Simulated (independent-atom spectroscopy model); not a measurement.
Simulated for a thin foil from relativistic binary-encounter-Bethe cross sections with tabulated yields, Coster-Kronig feeding and branching; no absorption or detector response. Only a fixed set of main lines is modelled (Kα, Kβ; from Sc Lℓ, Lη, Lα, Lβ1-4,6,15, Lγ1-3; from Gd Mα and Mβ, which are rough), and Siegbahn partners within 80 eV are merged at their weighted mean. Lines under 0.5 % are left out. Conditions: 60 keV beam, spectrum up to 20 keV.

Task: Every element of the compound shows at least one peak. Which elements are present, and in what ratio?

```csv
energy (keV),relative intensity
0.525,100.0
0.811,2.0
0.929,31.4
0.949,8.1
1.022,1.6
1.582,2.5
1.649,0.92
1.806,62.5
1.872,26.8
1.943,3.7
2.016,1.2
2.293,31.7
2.395,11.4
2.467,2.5
2.518,1.1
8.041,22.1
8.905,3.0
14.142,22.8
15.832,3.6
17.374,2.7
17.479,5.2
19.601,1.3
```

In this model the signal per atom, relative to the largest, is 0.526 for the peak at 0.525, 0.990 for the peak at 0.929, 0.986 for the peak at 1.806, 1.00 for the peak at 2.293.

Result: Sr₂CuMoO₆. Assignments: 0.525 O Kα1,2, 0.811 Cu Lℓ, 0.929 Cu Lα1,2, 0.949 Cu Lβ1, 1.022 Cu Lβ3,4, 1.582 Sr Lℓ, 1.649 Sr Lη, 1.806 Sr Lα1,2, 1.872 Sr Lβ1, 1.943 Sr Lβ3,4, 2.016 Mo Lℓ, 2.293 Mo Lα1,2, 2.395 Mo Lβ1, 2.467 Mo Lβ3,4, 2.518 Mo Lβ2,15, 8.041 Cu Kα1,2, 8.905 Cu Kβ1,3, 14.142 Sr Kα1,2, 15.832 Sr Kβ1,3, 17.374 Mo Kα2, 17.479 Mo Kα1, 19.601 Mo Kβ1,3. Intensity over signal per atom gives O 100.0/0.526 ≈ 190, Cu 31.4/0.990 ≈ 32, Sr 62.5/0.986 ≈ 63, Mo 31.7/1.00 ≈ 32, in the ratio 6 : 1 : 2 : 1.
